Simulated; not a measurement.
ScPt: convergence with k mesh

Crystal: ScPt.

```xyz
2
Lattice="3.2700 0.0000 0.0000 0.0000 3.2700 0.0000 0.0000 0.0000 3.2700" Properties=species:S:1:pos:R:3 pbc="T T T"
Pt    0.0000    0.0000    0.0000
Sc    1.6350    1.6350    1.6350
```

| Property | Result |
| --- | --- |
| Program | unnamed code |
| Task | convergence study |
| Functional | r2SCAN |
| Potentials or basis | JTH PAW |
| Cutoff | 1350 eV (not typed: the program's choice for these potentials) |
| k mesh | 3 × 3 × 3 |
| Occupations | gaussian, width 0.1 eV |
| Spin | no spin polarisation |

These are the settings of the first run; the series varies k mesh, with any setting tied to it.

Hardware: 2 threads of Arm Neoverse V2, on a shared host.

```tsv
k mesh	energy less the tightest run, at zero smearing (meV/atom)	pressure (GPa)	SCF cycles	CPU time (s)	peak memory (GiB)
3 × 3 × 3	177.70	1.69	12	4.5	0.56
4 × 4 × 4	18.91	2.84	11	6.6	0.57
5 × 5 × 5	85.60	3.27	11	6.6	0.57
6 × 6 × 6	-51.32	1.32	10	11	0.6
7 × 7 × 7	33.06	2.73	10	10	0.6
9 × 9 × 9	-2.26	2.16	10	16	0.65
11 × 11 × 11	-8.89	1.89	10	24	0.68
13 × 13 × 13	0.00	2.13	10	35	0.72
```

Not settled before the last step: the energy (to 1 meV/atom), the pressure (to 0.1 GPa). Meshes of other sizes hit other points, so gaps and Fermi surfaces needn't settle smoothly. The tightest run that finished is the yardstick and may itself not be fully converged.

The run has no spin-orbit coupling, so splittings on Pt are missing.
